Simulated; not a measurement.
# How much do the gradients of SiC with Fe replacing C depend on the method?

Cell: a supercell of SiC (zinc blende type, F-43m) built from a Materials Project structure (computed, not necessarily an observed phase), with the ions relaxed around the defect (PBE).

```cif
data_FeSi27C26
_symmetry_space_group_name_H-M 'F-43m'
_symmetry_Int_Tables_number 216
_cell_length_a 13.0620
_cell_length_b 13.0620
_cell_length_c 13.0620
_cell_angle_alpha 90.000
_cell_angle_beta 90.000
_cell_angle_gamma 90.000
loop_
_atom_site_label
_atom_site_type_symbol
_atom_site_symmetry_multiplicity
_atom_site_Wyckoff_symbol
_atom_site_fract_x
_atom_site_fract_y
_atom_site_fract_z
Si1 Si 4 d 0.2500 0.7500 0.2500
Si2 Si 48 h 0.4167 0.7498 0.4167
Si5 Si 16 e 0.5833 0.5833 0.4167
Si9 Si 16 e 0.9080 0.4080 0.5920
Si15 Si 24 g 0.7500 0.4165 0.7500
Fe Fe 4 a 0.0000 0.0000 0.0000
C29 C 48 h 0.1689 0.9991 0.1689
C32 C 16 e 0.3334 0.8334 0.1666
C36 C 16 e 0.6667 0.6667 0.3333
C42 C 24 f 0.5000 0.6667 0.5000
```

One atom of each set is listed; the run and its k-mesh use a cell of 54 atoms with edges of 9.24, 9.24, 9.24 Å.

First run. Computed with an electronic-structure code: DFT, PBE, plane waves and PAW, scalar-relativistic, collinear spin, 420 eV cutoff, Γ-centred 3×3×3 k-points, Fermi–Dirac smearing 0.01 eV, cell charge -1. Start moments as typed (μB): 5 on each Fe, none on the rest. The program fits them to the shells of the files, so those used differ somewhat.

```
site  V_zz (10²¹ V/m²)     η  m (μB)
 Si2              0.19  0.60    0.00
 Si5             0.056  0.00    0.00
 Si9             -1.92  0.00    0.00
Si15             -0.76  0.09    0.00
  Fe              0.00     –    0.05
 C29              0.37  0.14    0.00
 C32             0.078  0.00    0.00
 C42            -0.052  0.76    0.00
```

Second run. The same atoms and settings, except that a Hubbard term is added (U = 4.0 eV on Fe d).

Task: Given the first result, estimate the second.

Result: 

```tsv
site	V_zz	η	change of V_zz	m (μB)
Si2	0.18	0.62	-0.01	0.00
Si5	0.050	0.00	-0.01	0.00
Si9	-2.04	0.00	-0.12	-0.01
Si15	-0.75	0.05	+0.01	0.00
Fe	0.00	–	0.00	0.28
C29	0.37	0.25	0.00	0.00
C32	0.078	0.00	0.00	0.00
C42	-0.052	0.78	0.00	0.00
```

The largest change of V_zz is on Si9, from -1.92 to -2.04. Other sites with |V_zz| of 0.02 or less aren't listed. The absolute magnetisation of the cell goes from 0.2 to 0.7 μB. Isomer shifts (Fe against α-Fe, from the density at the nucleus and a line fitted to measured compounds for each functional; the lines scatter by about 0.1 mm/s, so smaller changes between functionals mean little): Fe -0.96 → -0.75 mm/s.

The defect repeats with the cell of 54 atoms, so it feels its images: sites between two images don't show the values beside a lone defect, and zeros or small values of η there can come from the images' arrangement. The relaxation keeps the site symmetry -43m of the start, so the impurity can't leave its site; a distortion that would localise the partly filled state isn't explored. A uniform background compensates the cell's charge. The defect cell has no gap above 0.1 eV on its mesh, so the values can hang on the smearing and the k-mesh. The run lost most of its start moments on Fe; a state with other moments may lie lower.
For the first run: The cell keeps the host's lattice, where the PBE pressure is 7 GPa (in a charged cell this depends on the convention for the mean potential).
For the second run: The cell keeps the host's lattice, where the PBE+U pressure is 7 GPa (in a charged cell this depends on the convention for the mean potential).

Of two timed runs behind this (inputs of 54 atoms), the shorter took 3.5 min of wall time and the longer 6.5 min, on 4 threads of Arm Neoverse V2. Launch command: `dft run input.yaml --threads 4 --pin off --max-ram 8192MiB --backend cpu --events-out ev --progress --plain --runs-dir out`. The machines were shared, and the program was a development build.
